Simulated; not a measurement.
# PaO: LAPW beside PAW

Does the method matter for PaO? The same cell, functional and mesh are run with all-electron LAPW, PAW on the default files and all-electron PAW on datasets made for the crystal.

Computed with an electronic-structure code (DFT PBE, scalar-relativistic, unless a step's input says otherwise).

## (1) The starting structure

The structure is cubic, space group Fm-3m (No. 225). Conventional cell: a = 4.923 Å, b = 4.923 Å, c = 4.923 Å, α = 90.00°, β = 90.00°, γ = 90.00°. Around Pa (site symmetry m-3m) lie 6 O at 2.46 Å. Around O (site symmetry m-3m) lie 6 Pa at 2.46 Å.

As a file:

```
CELL_PARAMETERS angstrom
0.00000 2.46130 2.46130
2.46130 0.00000 2.46130
2.46130 2.46130 0.00000
ATOMIC_POSITIONS crystal
Pa 0.50000 0.50000 0.50000
O 0.00000 0.00000 0.00000
```

The structure is an experimental refinement, used without relaxation.

Atoms are numbered in the order of the input: Pa1, O2.

## (2) All-electron LAPW

Input file input.yaml:

```yaml
crystal:
  lattice:
    - [0.0, 2.4613, 2.4613]
    - [2.4613, 0.0, 2.4613]
    - [2.4613, 2.4613, 0.0]
  atoms:
    - { symbol: Pa, position: [0.5, 0.5, 0.5] }
    - { symbol: O, position: [0.0, 0.0, 0.0] }
kpoints:
  mp_grid: { grid: [8, 8, 8] }
  band_path:
    path:
      - [0.0, 0.0, 0.0]
      - [0.5, 0.0, 0.5]
      - [0.625, 0.25, 0.625]
      - [0.375, 0.375, 0.75]
      - [0.0, 0.0, 0.0]
      - [0.5, 0.5, 0.5]
      - [0.5, 0.25, 0.75]
      - [0.5, 0.0, 0.5]
    npoints: 8
scf:
  occupations: { method: fermi_dirac, width: 0.03 }
hamiltonian:
  xc: pbe
  pseudopotentials: { kind: all_electron, lapw: { basis_error: 0.0005 } }
output:
  forces: true
  stress: true
  eigenvalues: true
  populations: true
  dos: { projected: true, de: 0.2, e_range: [-14, 8] }
```

Log:

```text
Pa: projections on atomic orbitals take those of the free atom 1s2 2s2 2p6 3s2 3p6 3d10 4s2 4p6 4d10 4f14 5s2 5p6 5d10 5f2 6s2 6p6 6d1 7s2, of charge +0.00 (hamiltonian.pseudopotentials.projection_atoms)
O: projections on atomic orbitals take those of the free atom 1s2 2s2 2p4, of charge +0.00 (hamiltonian.pseudopotentials.projection_atoms)
LAPW: plane waves up to 9.079 Å⁻¹, error target 5.0e-4 eV per atom; small_component_spin mean_spin; O in spheres of 1.074 Å, 8 of its electrons in bands, Dirac shells []; Pa in spheres of 1.387 Å, 45 of its electrons in bands, Dirac shells []
band count auto-derived: 36 (N_el = 53.0; filled up to band 27; 32 by the electrons, moments and atoms)
Engine: dft
Pseudopotentials: kind: all_electron
Pseudopotential: Pa, LAPW, valence charge 45, Koelling and Harmon's equation, gaussian nucleus
Pseudopotential: O, LAPW, valence charge 8, Koelling and Harmon's equation, gaussian nucleus
Functional definition: PBE
  parameter kappa = 0.804
  parameter beta = 0.06672455060314922
  exchange = pbe_x(kappa = kappa, mu = beta*pi^2/3)
  correlation = pbe_c(beta = beta)
Crystal: 2 atoms, lattice volume = 29.821 Å³
Basis set: ecut = 314.06663605481276 eV, 339 PW (Γ), exchange–correlation at level 2
Bands: 36, of which v1, the nominal top of the filled ones, is band 27 counted from 1 (26 counted from 0)
Symmetry: 48 space group operations
Space group: Fm-3m (ITA 225), of the structure as read, at distance tolerance 3.1e-5 Å
k-points: 29 of 512
Non-local potential: Pa, projectors of the file, none
Non-local potential: O, projectors of the file, none
Initial density: superposition of atomic densities (chi_scale 0.1, normalization cell, long waves kept (reshape's long-wave potential 0.00 eV rms))
Initial wavefunctions: plane waves of lowest kinetic energy (no species holds an atomic orbital)
Functional: x = pbe(κ = 0.804, μ = 0.2195149727645171), c = pbe(β = 0.06672455060314922)
iter 1 solved again at ethr=8.22e-3 eV; its pass at ethr=1.00e-1 eV (dr2=4.36e0 eV) is discarded
SCF iter   1: F=—  HF=-741952.787751 eV  |F-HF|=—  |Δ(HF+E_count)|=         —  Δρ=1.02e-1  dr2=4.36e0  ethr=8.22e-3  ⟨swp⟩=2.0  Hψ=6171  notcnv=0
preconditioner: auto → none  [insulator: Δε(μ)=0.093 eV  Ē_g=15.895 eV  σ=0.030 eV  W_gap=0.63  n_scr=14 (ndim 8)  ℏωp=28.0 eV  f_vac=0.000  D(μ)=1.38/eV (n_scr^D=14)  ε∞_Penn≈4.1]
SCF iter   2: F=—  HF=-741953.573317 eV  |F-HF|=—  |Δ(HF+E_count)|=   7.86e-1  Δρ=1.25e-1  dr2=6.76e0  ethr=8.22e-3  ⟨swp⟩=3.0  Hψ=3059  notcnv=0
iter 3 solved again at ethr=8.66e-5 eV; its pass at ethr=8.22e-3 eV (dr2=4.59e-2 eV) is discarded
SCF iter   3: F=—  HF=-741949.398290 eV  |F-HF|=—  |Δ(HF+E_count)|=    4.18e0  Δρ=1.16e-2  dr2=4.58e-2  ethr=8.66e-5  ⟨swp⟩=2.0  Hψ=5148  notcnv=0
SCF iter   4: F=—  HF=-741949.312132 eV  |F-HF|=—  |Δ(HF+E_count)|=         —  Δρ=5.49e-3  dr2=1.16e-2  ethr=8.64e-5  ⟨swp⟩=2.0  Hψ=3203  notcnv=0
the basis was enlarged: its passes take 456.1 KiB over the memory plan, 1 of 1 planned eigensolver slots
SCF iter   5: F=—  HF=-741949.300673 eV  |F-HF|=—  |Δ(HF+E_count)|=   1.15e-2  Δρ=1.66e-3  dr2=7.41e-4  ethr=2.18e-5  ⟨swp⟩=2.0  Hψ=3160  notcnv=0
SCF iter   6: F=—  HF=-741949.302753 eV  |F-HF|=—  |Δ(HF+E_count)|=   2.08e-3  Δρ=2.94e-3  dr2=3.85e-3  ethr=1.40e-6  ⟨swp⟩=3.0  Hψ=3077  notcnv=0
SCF iter   7: F=—  HF=-741949.300730 eV  |F-HF|=—  |Δ(HF+E_count)|=   2.02e-3  Δρ=9.92e-4  dr2=4.46e-4  ethr=1.40e-6  ⟨swp⟩=2.0  Hψ=3008  notcnv=0
SCF iter   8: F=—  HF=-741949.300510 eV  |F-HF|=—  |Δ(HF+E_count)|=   2.20e-4  Δρ=1.54e-4  dr2=8.73e-6  ethr=8.41e-7  ⟨swp⟩=2.0  Hψ=3007  notcnv=0
SCF iter   9: F=—  HF=-741949.300505 eV  |F-HF|=—  |Δ(HF+E_count)|=   5.47e-6  Δρ=4.51e-5  dr2=6.93e-7  ethr=1.65e-8  ⟨swp⟩=2.0  Hψ=3007  notcnv=0
SCF iter  10: F=—  HF=-741949.300504 eV  |F-HF|=—  |Δ(HF+E_count)|=   3.68e-7  Δρ=1.42e-5  dr2=7.17e-8  ethr=1.31e-9  ⟨swp⟩=2.0  Hψ=3007  notcnv=0
SCF iter  11: F=-741949.300504 eV  HF=-741949.300504 eV  |F-HF|=1.16e-9  |Δ(HF+E_count)|=   3.13e-8  Δρ=4.18e-7  dr2=5.67e-11  ethr=1.35e-10  ⟨swp⟩=2.0  Hψ=3008  notcnv=0
SCF 1 converged in 11 iterations: F = -741949.300504 eV  dr2 = 5.67e-11
NSCF: frozen V_eff on 57 k-points
SCF converged after 11 iterations
Free energy (F): -741949.300504 eV
Harris-Foulkes:  -741949.300504 eV  (|F-HF|=1.16e-9)
Internal energy: -741949.282733 eV  (E = F + TS)
E sigma→0 (E₀):  -741949.291619 eV
Entropy (-TS):   -0.017771 eV (-8.885 meV/atom)
Fermi energy:    26.113035 eV
--- Per-component energies (eV) ---
  E_band       = -7426.066285
  E_kinetic    = 889843.186183
  E_xc         = -12923.763040
  E_electrostatic = -1618868.705876  (all electrons and nuclei)
  E_smearing   = -0.017771  (= −TS)
  E_closure    = 0.000000  (closes the sum)
  E_atoms      = -741931.091663  (free atoms, spherical and without spin; not in F)
  Σ components = -741949.300504   (vs F -741949.300504, Δ=0.00e0)
  Basis errors (estimates in eV, not in F): energy 1.8e-4 per atom: plane waves 1.6e-4 (8.3e-5 summed), levels above the bands 8.8e-49, relativity 1.7e-8, radial functions 2.3e-5, core shells 1.4e-9; eigenvalues (radial functions only) 6.8e-7; not estimated: angular momenta, meshes, grids; target (lapw.basis_error) 5.0e-4; muffin-tin radii O 1.074 Å, Pa 1.387 Å
--- Forces (eV/Å), atoms counted from 1 ---
  atom   1  Pa    -0.00000000     0.00000000    -0.00000000
  atom   2  O      0.00000000    -0.00000000     0.00000000
  max |Σ_I F_I| component: 2.11e-29 eV/Å
--- Stress (GPa, compression-positive) ---
        1.109615       0.000000       0.000000
        0.000000       1.109615      -0.000000
        0.000000      -0.000000       1.109615
  P = ⅓ Tr σ = 1.1096 GPa (11.096 kbar)
--- Band table (eV; the first three rows and the last of 29) ---
  k-point 0: bands = ["-482.6404", "-320.5382", "-320.5382", "-320.5382", "-320.5297", "-320.5297", "-320.5297", "-320.5168", "-265.5403", "-168.2434", "-168.2434", "-168.2434", "-64.4621", "-64.4621", "-64.4179", "-64.4179", "-64.4179", "-16.3871", "5.0709", "8.0380", "8.0380", "8.0380", "19.7589", "19.7589", "19.7589", "25.0507", "25.1995", "26.1521", "26.1521", "26.1521", "27.7321", "27.7321", "27.7321", "28.2275", "28.2275", "28.2275"]
  k-point 1: bands = ["-482.6404", "-320.5382", "-320.5382", "-320.5382", "-320.5297", "-320.5297", "-320.5297", "-320.5168", "-265.5403", "-168.2434", "-168.2434", "-168.2434", "-64.4621", "-64.4621", "-64.4178", "-64.4178", "-64.4178", "-16.3469", "4.6033", "8.0079", "8.0079", "8.3211", "19.3129", "19.5373", "19.5373", "24.6185", "26.1319", "26.1472", "26.1472", "26.8205", "27.7141", "27.7141", "27.7403", "28.1925", "28.1925", "28.2781"]
  k-point 2: bands = ["-482.6404", "-320.5382", "-320.5382", "-320.5382", "-320.5297", "-320.5297", "-320.5297", "-320.5168", "-265.5403", "-168.2434", "-168.2434", "-168.2434", "-64.4620", "-64.4620", "-64.4177", "-64.4176", "-64.4176", "-16.2481", "3.7103", "7.9365", "7.9365", "8.7680", "18.5051", "19.0554", "19.0554", "24.5457", "26.1480", "26.1480", "27.1468", "27.4687", "27.4687", "27.7604", "27.8439", "28.8920", "28.8920", "29.1554"]
  k-point 28: bands = ["-482.6404", "-320.5382", "-320.5382", "-320.5382", "-320.5297", "-320.5297", "-320.5297", "-320.5168", "-265.5403", "-168.2434", "-168.2434", "-168.2434", "-64.4621", "-64.4617", "-64.4174", "-64.4174", "-64.4166", "-16.0152", "3.9678", "6.1294", "6.1294", "8.5807", "18.5456", "20.8935", "20.8935", "24.9622", "24.9622", "26.6718", "26.6718", "27.1447", "27.2662", "27.3259", "28.9859", "28.9859", "30.4759", "34.1551"]
--- Löwdin populations: 2 sites ---
  site symbol       q [e]
     0     Pa     90.7007
     1      O      8.2725
  spilling = 0.000270 (of n_electrons = 99.000000)
```

It took 11 s on 1 thread, shared host.

This run gives: pressure 1.11 GPa; no gap.

At the corners of the path (eV, zero at the Fermi level):

```tsv
point	band 24	band 25	band 26	band 27	band 28	band 29	band 30
Γ	-6.35	-6.35	-1.06	-0.91	0.04	0.04	0.04
X	-5.60	-4.69	-3.75	0.27	0.53	0.76	0.76
U	-6.43	-5.02	-2.19	0.12	0.13	0.60	0.84
K	-6.43	-5.02	-2.19	0.12	0.13	0.60	0.84
Γ	-6.35	-6.35	-1.06	-0.91	0.04	0.04	0.04
L	-7.64	-7.64	-0.31	0.05	0.05	0.87	1.20
W	-5.22	-5.22	-1.15	-1.15	0.56	0.56	1.03
X	-5.60	-4.69	-3.75	0.27	0.53	0.76	0.76
```

## (3) PAW on the default files

Changes to input.yaml since step 2:

```diff
@@ -25,3 +25,3 @@
   xc: pbe
-  pseudopotentials: { kind: all_electron, lapw: { basis_error: 0.0005 } }
+  pseudopotentials: { kind: paw }
 output:
@@ -30,3 +30,5 @@
   eigenvalues: true
+  efg: { contact_densities: true }
   populations: true
+  bader: true
   dos: { projected: true, de: 0.2, e_range: [-14, 8] }
```

Log:

```text
Pa: projections on atomic orbitals take those of the free atom [Xe 4f14 5d10] 5f2 6s2 6p6 6d1 7s2, of charge +0.00 (hamiltonian.pseudopotentials.projection_atoms); the dataset's partial waves leave at most 6.5e-5 of an orbital's norm unspanned inside its sphere
band count auto-derived: 19 (N_el = 19.0; filled up to band 10; 14 by the electrons, moments and atoms)
Pa: output.efg is read without spin–orbit coupling, which moves field gradients at and beside such atoms by some per cent and up to a factor of two; PAW files take it under magnetization.noncollinear and magnetization.spin_orbit
[... 1 set-up line as earlier in the session ...]
Pseudopotentials: kind: paw
Pseudopotential: Pa, paw, valence charge 13, recommended cutoff 420 eV (normal)
Pseudopotential: O, paw, valence charge 6, recommended cutoff 420 eV (normal)
[... 5 set-up lines as earlier in the session ...]
Crystal: 2 atoms, lattice volume = 29.821 Å³
Basis set: ecut = 420 eV, 561 PW (Γ), exchange–correlation on 48×48×48 points (8 copies of the dense FFT grid, shifted against one another)
Bands: 19, of which v1, the nominal top of the filled ones, is band 10 counted from 1 (9 counted from 0)
[... 2 set-up lines as earlier in the session ...]
k-points: 29 of 512
Non-local potential: Pa, projectors of the file, l = 0: 3, l = 1: 2, l = 2: 2, l = 3: 3
Non-local potential: O, projectors of the file, l = 0: 2, l = 1: 2, l = 2: 1
PAW form: soft (Blöchl's): semilocal exchange-correlation on the pseudo side does not see the compensation charge
PAW one-centre angular grid: Pa, 590 points (default); XC on 64 Gauss nodes
PAW one-centre angular grid: O, 110 points (default); XC on 64 Gauss nodes
Initial density: superposition of atomic densities (neutral atoms: chi_scale 0, normalization atom), corrected by the library's trained network
Initial wavefunctions: pseudopotential atomic-orbital guess
[... 1 set-up line as earlier in the session ...]
SCF iter   1: F=—  HF=-14217.615326 eV  |F-HF|=—  |Δ(HF+E_count)|=         —  Δρ=8.79e-3  dr2=2.12e-2  ethr=1.77e-3  ⟨swp⟩=5.9  Hψ=2599  notcnv=0  defer=2
preconditioner: auto → none  [metal: Δε(μ)=0.014 eV  Ē_g=13.869 eV  σ=0.030 eV  W_gap=0.12  n_scr=8 (ndim 8)  ℏωp=28.0 eV  f_vac=0.000  D(μ)=6.07/eV (n_scr^D=112)  sad-step TF]
SCF iter   2: F=—  HF=-14217.615835 eV  |F-HF|=—  |Δ(HF+E_count)|=   5.10e-4  Δρ=6.10e-3  dr2=1.17e-2  ethr=1.12e-4  ⟨swp⟩=2.0  Hψ=959  notcnv=0  defer=47
SCF iter   3: F=—  HF=-14217.614745 eV  |F-HF|=—  |Δ(HF+E_count)|=   1.09e-3  Δρ=5.23e-4  dr2=7.78e-5  ethr=6.18e-5  ⟨swp⟩=2.3  Hψ=791  notcnv=0  defer=49
SCF iter   4: F=—  HF=-14217.614737 eV  |F-HF|=—  |Δ(HF+E_count)|=   7.60e-6  Δρ=1.43e-4  dr2=3.52e-6  ethr=4.10e-7  ⟨swp⟩=2.1  Hψ=741  notcnv=0  defer=49
iter 5 did not close the SCF: its close was put off for the readings that it lacked (scf_convergence_deferred on its scf_iter line)
SCF iter   5: F=-14217.614737 eV  HF=-14217.614737 eV  |F-HF|=5.56e-8  |Δ(HF+E_count)|=   1.10e-7  Δρ=1.93e-5  dr2=7.13e-8  ethr=1.85e-8  ⟨swp⟩=2.4  Hψ=778  notcnv=0  defer=49
SCF iter   6: F=-14217.614737 eV  HF=-14217.614737 eV  |F-HF|=2.96e-9  |Δ(HF+E_count)|=   3.32e-9  Δρ=4.10e-6  dr2=4.16e-9  ethr=3.75e-10  ⟨swp⟩=6.1  Hψ=2106  notcnv=0
SCF 1 converged in 6 iterations: F = -14217.614737 eV  dr2 = 4.16e-9
NSCF: frozen V_eff on 57 k-points
SCF converged after 6 iterations
Free energy (F): -14217.614737 eV
Harris-Foulkes:  -14217.614737 eV  (|F-HF|=2.96e-9)
Internal energy: -14217.596942 eV  (E = F + TS)
E sigma→0 (E₀):  -14217.605840 eV
Entropy (-TS):   -0.017795 eV (-8.898 meV/atom)
Fermi energy:    20.388210 eV
--- Per-component energies (eV) ---
  E_band       = 102.754268
  E_kinetic    = 428.112567
  E_local      = -513.645679  (includes V_loc(G=0)·N_el)
  E_nonlocal   = 241.903218
  E_hartree    = 180.115035
  E_xc         = -309.911849
  E_vxc        = -274.029356  (∫ρ·V_xc dr)
  E_paw        = -12620.833853  (= ΣΔE_a)
  E_vpaw       = -139.818694  (= ΣTr[D̂ρ^β])
  E_aug_tail   = 0.002435  (compensation charges beyond the density's cutoff)
  E_ewald      = -1623.338816
  E_smearing   = -0.017795  (= −TS)
  E_closure    = -0.000000  (closes the sum)
  Σ components = -14217.614737   (vs F -14217.614737, Δ=0.00e0)
--- Forces (eV/Å), atoms counted from 1 ---
  atom   1  Pa     0.00000000    -0.00000000    -0.00000000
  atom   2  O     -0.00000000     0.00000000     0.00000000
  max |Σ_I F_I| component: 1.64e-29 eV/Å
--- Stress (GPa, compression-positive) ---
        1.126235      -0.000000       0.000000
       -0.000000       1.126235      -0.000000
        0.000000       0.000000       1.126235
  P = ⅓ Tr σ = 1.1262 GPa (11.262 kbar)
--- PAW observables at the nuclei: V_zz in 10²¹ V/m², potentials from the cell's mean, atoms counted from 1 ---
  atom   1  Pa V_zz =    -0.000000   η = 0.0000   by run symmetry: forbidden
            electrostatic potential = -20822.337481 V   contact ρ = 33737665.302623 e/Å³
  atom   2  O  V_zz =    -0.000000   η = 0.0000   by run symmetry: forbidden
            electrostatic potential = -637.139469 V   contact ρ = 2158.470764 e/Å³
--- Band table (eV; the first three rows and the last of 29) ---
  k-point 0: bands = ["-22.1131", "-0.6561", "2.3117", "2.3117", "2.3117", "14.0337", "14.0337", "14.0337", "19.3252", "19.4735", "20.4289", "20.4289", "20.4289", "22.0066", "22.0066", "22.0066", "22.5018", "22.5018", "22.5018"]
  k-point 1: bands = ["-22.0729", "-1.1236", "2.2817", "2.2817", "2.5946", "13.5872", "13.8116", "13.8116", "18.8933", "20.4061", "20.4236", "20.4236", "21.0961", "21.9893", "21.9893", "22.0149", "22.4670", "22.4670", "22.5524"]
  k-point 2: bands = ["-21.9741", "-2.0164", "2.2108", "2.2108", "3.0415", "12.7791", "13.3295", "13.3295", "18.8206", "20.4238", "20.4238", "21.4217", "21.7439", "21.7439", "22.0350", "22.1186", "23.1661", "23.1661", "23.4296"]
  k-point 28: bands = ["-21.7410", "-1.7591", "0.4031", "0.4031", "2.8547", "12.8193", "15.1662", "15.1662", "19.2368", "19.2368", "20.9450", "20.9450", "21.4192", "21.5408", "21.6015", "23.2602", "23.2602", "24.7500", "28.4288"]
--- Löwdin populations: 2 sites ---
  site symbol       q [e]
     0     Pa     12.7000
     1      O      6.2604
  spilling = 0.002086 (of n_electrons = 19.000000)
--- Bader charges: 2 sites ---
  site symbol  charge [e]  shift [e]
     0     Pa      1.3970     0.0000
     1      O     -1.3970     0.0000
  estimated error of the sums over rays = 4.5e-4 e
```

Run time: 11 s. Hardware: 1 thread, shared host.

Result: pressure 1.13 GPa; no gap.

```tsv
atom	Bader charge (e)	basin volume (Å³)
Pa1	+1.40	19.94
O2	-1.40	9.88
```

(Continued in part 2 of 2.)
